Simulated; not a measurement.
## K₂Pb₃C₃O₉F₂ — electrostatic potentials at the O nuclei

Cell: a Materials Project structure (computed, not necessarily an observed phase).

Space group P6_3/mmc (No. 194); a = 5.3761, c = 23.6209 Å, γ = 120.00°.

| site | Wyckoff | site symmetry | x | y | z |
| --- | --- | --- | --- | --- | --- |
| K | 4f | 3m. | 0.3333 | 0.6667 | 0.8468 |
| Pb5 | 2c | -6m2 | 0.6667 | 0.3333 | 0.7500 |
| Pb7 | 4f | 3m. | 0.6667 | 0.3333 | 0.9519 |
| C11 | 4e | 3m. | 0.0000 | 0.0000 | 0.9348 |
| C15 | 2b | -6m2 | 0.0000 | 0.0000 | 0.7500 |
| O17 | 12k | .m. | 0.7200 | 0.8600 | 0.9351 |
| O29 | 6h | mm2 | 0.7202 | 0.8601 | 0.7500 |
| F | 4f | 3m. | 0.6667 | 0.3333 | 0.8542 |

One atom of each set is listed.

The numbers come from a DFT calculation (PBE, plane waves and PAW, with spin–orbit coupling, 420 eV cutoff, Γ-centred 5×5×1 k-points, Fermi–Dirac smearing 0.02 eV).

The potential at a nucleus is that of all electrons and the other nuclei. A higher potential binds the core electrons more strongly, so differences between sites of one element are the initial-state part of core-level shifts.

Task: Rank the O sites by the potential at the nucleus, lowest first, and give each against the lowest.
A. O29: 1 C at 1.30 Å; also 2 Pb at 2.70 Å, 2 K at 2.91 Å
B. O17: 1 C at 1.30 Å; also 3 Pb at 2.73–3.22 Å, 1 K at 2.76 Å

Result: B (0.00 V), A (0.30 V).

The largest force is 0.4 eV/Å, so the atoms aren't at the calculated equilibrium and relaxing them would move these values.

The run behind this (38 atoms in its input) took 26 min on one thread of Arm Neoverse V1, with a peak memory of 3.1 GiB. Launch command: `dft run input.yaml --threads 1 --pin off --max-ram 3072MiB --backend cpu --events-out ev --progress --plain --runs-dir out`. The host was shared, so the time is rough. The program was a development build.
